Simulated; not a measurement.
**Two states of SiNi2O4**

```xyz
14
Lattice="0.0000 4.0845 4.0845 4.0845 0.0000 4.0845 4.0845 4.0845 0.0000" Properties=species:S:1:pos:R:3 pbc="T T T"
Ni    5.1056    5.1056    5.1056
Ni    5.1056    3.0633    3.0633
Ni    3.0633    3.0633    5.1056
Ni    3.0633    5.1056    3.0633
Si    0.0000    0.0000    0.0000
Si    2.0422    2.0422    2.0422
O     3.0062    3.0062    3.0062
O     7.2050    5.0484    5.0484
O     5.1627    5.1627    3.0062
O     5.0484    7.2050    5.0484
O     3.0062    5.1627    5.1627
O     7.2050    7.2050    7.2050
O     5.1627    3.0062    5.1627
O     5.0484    5.0484    7.2050
```

Single point with PBE, with U_eff = 6.01 eV on Ni d (all-electron-ortho-atomic projectors). Cutoff 420 eV, PAW datasets, 5×5×5 Γ-centred k mesh, fermi-dirac filling (width 0.0172 eV).

State A: Ni1 up, Ni2 up, Ni3 up, Ni4 down (collinear spin). State B: Ni1 up, Ni2 up, Ni3 up, Ni4 up (collinear spin).

**Question.** Which state is lower, and how do they differ?

**Answer.** State B is lower by 1.1 meV an atom at zero smearing.

| state | free energy (meV/atom) | largest moment in a small sphere (μB) | net moment (μB/cell) | gap on mesh (eV) | pressure (GPa) | largest force (eV/Å) |
| --- | --- | --- | --- | --- | --- | --- |
| A | 1.1 | 1.72 | 4.00 | 3.23 | -0.1 | 0.16 |
| B | 0.0 | 1.71 | 8.00 | 3.23 | -0.2 | 0.15 |

Origin: a database entry at a rescaled volume. Caveats: gaps of Fe, Co and Ni magnets come out low on these datasets; an odd or shifted mesh can miss the band edges, so this level's true gap may be smaller.

Time and hardware: of two timed runs behind this (inputs of 14 atoms), the shorter took 66 s of wall time and the longer 2.4 min, on 2 threads (processor not recorded). The program was a development build.
